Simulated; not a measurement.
# A series in volume scale on InP

Periodic Kohn-Sham DFT of a crystal at fixed atoms, scaled to volume_scale times the given cell; pressure positive in compression, energy less spherical unpolarised free atoms, largest_vzz the field gradient of largest size among the nuclei. The results are calculated, by an electronic-structure code.

The cell before it is scaled or strained (space group Fm-3m, No. 225):
```
InP
1.0
      0.0000     2.8550     2.8550
      2.8550     0.0000     2.8550
      2.8550     2.8550     0.0000
In P
1 1
Direct
  0.00000 0.00000 0.00000
  0.50000 0.50000 0.50000
```

Settings of every row: method frozen-core PAW; functional LDA; relativity scalar; k mesh 11x11x11; filling fermi-dirac; smearing width 0.05 eV; wave cutoff 420 eV; paw set soft_2.

Atom start moment: 0 on all atoms.

Limits: PAW files made with PBE.

```
row  volume scale  V (Å³/atom)  pressure (GPa)
  1          0.94       21.875          -6.896
  2          0.96        22.34          -7.945
  3          0.98       22.806          -8.864
  4          0.99       23.038           -9.28
  5             1       23.271          -9.666
  6          1.01       23.504         -10.024
  7          1.02       23.737               ?
  8          1.04       24.202         -10.947
  9          1.06       24.667         -11.448
```

Question: what pressure should row 7 give?

Worked fit of pressure. Take u = (V_r/V)^(2/3) − 1 with V_r = 23.154 Å³ an atom, which is twice the finite (Eulerian) strain; such expansions in the strain, on which the Birch-Murnaghan equation of state is built, carry the rest volume and the bulk modulus. The shown rows have u = 0.03861, 0.02415, 0.01015, 0.00335, -0.00335, -0.00995, -0.02908, -0.04132. Least squares give pressure = −9.4747 + 57.591 × u + 238.25 × u² GPa; a straight line predicts inner rows, each left out in turn, worse (root mean square 0.13 against 0.0012 GPa). The rows lie off it by 0.000, 0.000, 0.002, -0.001, -0.001, 0.000, 0.001, 0.000. The withheld row has u = -0.01644, so the fit gives −9.4747 + 57.591 × (-0.01644) + 238.25 × (-0.01644)² = -10.357 GPa.

The calculation gave -10.356 GPa. The fit lies 0.001 GPa (0.022 % of the column's range) below it, one unit of the last digit.

Time and hardware: 9 timed runs behind this (inputs of 2 atoms) needed 2.6 to 12 s of wall time each (median 2.7 s), on one thread of Intel Xeon Platinum 8488C (Sapphire Rapids). Launch command: `dft run input.yaml --threads 1 --pin off --max-ram 3072MiB --backend cpu --events-out ev --progress --plain --runs-dir out`. The hosts were shared with other jobs. The program was a development build.
